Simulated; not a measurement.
# NbW: the effect of functional

Crystal: NbW.

```
W Nb
1.0
     1.58441   -2.22721    0.00000
     1.58441    2.22721    0.00000
     0.00000    0.00000    4.50462
W Nb
1 1
Direct
  0.50000 0.50000 0.50000
  0.00000 0.00000 0.00000
```

The cell comes from a database or a generator and needn't be the stable form of this composition.

The cell isn't the ideal one: volume scaled by 0.94.

Alike in all runs:

* Program: an electronic-structure code
* Task: single point
* Potentials or basis: all-electron LAPW, scalar-relativistic
* Cutoff: 288 eV (chosen from the basis error)
* Basis error allowed: 0.001 eV/atom
* k mesh: 10 × 10 × 6
* Occupations: fermi-dirac, width 0.05 eV
* Spin: no spin polarisation

Task: One run gave: pressure 14.3 GPa. Which functional did it use?
A. r2SCAN
B. PBEsol
C. LDA

Result: A.

```tsv
functional	pressure (GPa)
LDA	3.7
PBEsol	8.9
r2SCAN	14.3
```

Time and hardware: 3 timed runs behind this (inputs of 2 atoms) needed 51 s to 2 min of wall time each, on one thread of AMD EPYC 7R43 (Zen 3) or Intel Xeon at 2.5 GHz (Skylake/Cascade Lake). The hosts were shared, and the program was a development build.
